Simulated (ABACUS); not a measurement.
Runs of ABACUS 3.10.1 on NbB2. Symmetry: P6/mmm, No. 191, hexagonal system. The conventional cell has a = 3.086 Å, b = 3.086 Å, c = 3.306 Å, α = 90.00°, β = 90.00°, γ = 120.00°. Around Nb (site symmetry 6/mmm) lie 12 B at 2.43 Å. B (site symmetry -6m2) is surrounded by 3 B at 1.78 Å. 

```tsv
task	potentials or basis	cell	gap on the mesh (eV)	pressure (GPa)	V0 of scaled cells (Å³/atom)	B0 (GPa)
equation of state	PseudoDojo NC SR 0.4.1 PBE standard, TZDP LCAO (the cutoffs set its grid)	as given	-	-	(a)	287
single point	PseudoDojo NC SR 0.4.1 PBE standard, TZDP LCAO (the cutoffs set its grid)	as given	none	6.8	-	-
single point	PseudoDojo NC SR 0.4.1 PBE standard, DZP LCAO (the cutoffs set its grid)	as given	none	7.3	-	-
single point	PseudoDojo NC SR 0.4.1 PBE standard, DZP LCAO (the cutoffs set its grid)	atoms moved at random, drawn with an rms of 0.05 Å	none	7.8	-	-
equation of state	PseudoDojo NC SR 0.4.1 PBE standard, DZP LCAO (the cutoffs set its grid)	as given	-	-	9.31	287
```

Alike in all rows: level PBE; no spin polarisation; k mesh 10 × 10 × 8; cutoff (eV) 1361; smearing fermi-dirac 0.05 eV.

Question: Fill in the values left out.

Answer: (a) 9.30.

Caveats: the atomic orbitals were generated for these runs and aren't a published set; the basis of atomic orbitals isn't converged, which shifts pressures, moduli and gaps; the cell was scaled at fixed shape and fractional positions, which overstates the stiffness of a crystal with free parameters, most of all of layers and chains (some runs).

A k mesh can miss the band edges, and the runs leave out spin-orbit coupling on Nb.

A gap of «none» marks a metal or a gap under the smearing width.

Wall time of the runs with 3 atoms in the input: PBE single point (3 runs), 9.6 to 22 s each; PBE equation of state (2 runs), 65 s to 2.4 min each. They ran on 4 MPI ranks of Intel Xeon at 2.6 GHz (Ice Lake). Launch command: `OMP_NUM_THREADS=1 mpirun -np 4 abacus > log`. The times give a sense of scale, and aren't a controlled comparison. The hosts were shared with other jobs, which can slow a run.
